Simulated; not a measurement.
One structure, 3 elements: BN, BP, BAs

Plane-wave DFT with scalar-relativistic PAW potentials, cutoff 420 eV, Γ-centred meshes chosen by cell and gap, Gaussian smearing with energies taken to zero width. Every cell was relaxed (cell and atoms) in a run of its own, within the symmetry of its start. Functional: PBEsol.

All members share space group P6_3mc and the same sites; only the element on one set of sites changes (N, P, As). Members needn't be the stable form of their composition. Energies over the elements, where given, are against the elements' standard states in the same functional (H₂, N₂, O₂ and halogens uncorrected, Hg as a solid). The first member:

Space group P6_3mc (No. 186). a = 2.541 Å, b = 2.541 Å, c = 4.203 Å, α = 90.00°, β = 90.00°, γ = 120.00°
| atom | site | symmetry | x | y | z |
| --- | --- | --- | --- | --- | --- |
| B | 2b | 3m. | 0.6667 | 0.3333 | 0.9997 |
| N | 2b | 3m. | 0.6667 | 0.3333 | 0.6253 |

```tsv
compound	V (Å³/atom)	a (Å)	c (Å)	gap on mesh (eV)	energy over elements (eV/atom)
BN	5.88	2.541	4.203	4.96	-1.331
BAs	13.53	3.354	5.554	1.02	-0.032
```

Task: Predict the member with P.

Result: V (Å³/atom) 11.54, a (Å) 3.179, c (Å) 5.274, gap on mesh (eV) 0.83, energy over elements (eV/atom) -0.433. Interpolating linearly in period between N and As would give 9.70 Å³/atom (15.9 % too small) and a gap of 2.99 eV, with -0.681 eV/atom over the elements. Over the whole series the volume grows at each step down the group; the gap has no steady trend; binding against the elements weakens. Less electronegative, larger anions gain less from charge transfer and lattice energy, in line with the weaker binding.

Cost: 7 timed runs behind this (inputs of 2 to 12 atoms) needed 0.59 to 15 s of wall time each (median 5.8 s), on 1 to 8 threads of various AMD EPYC and Arm Neoverse processors (where recorded). Launch command of the longest: `dft run input.yaml --threads 4 --pin off --max-ram 9216MiB --backend cpu --events-out ev --progress --plain --runs-dir out`. Some hosts were shared, so the times are rough. The program was a development build.
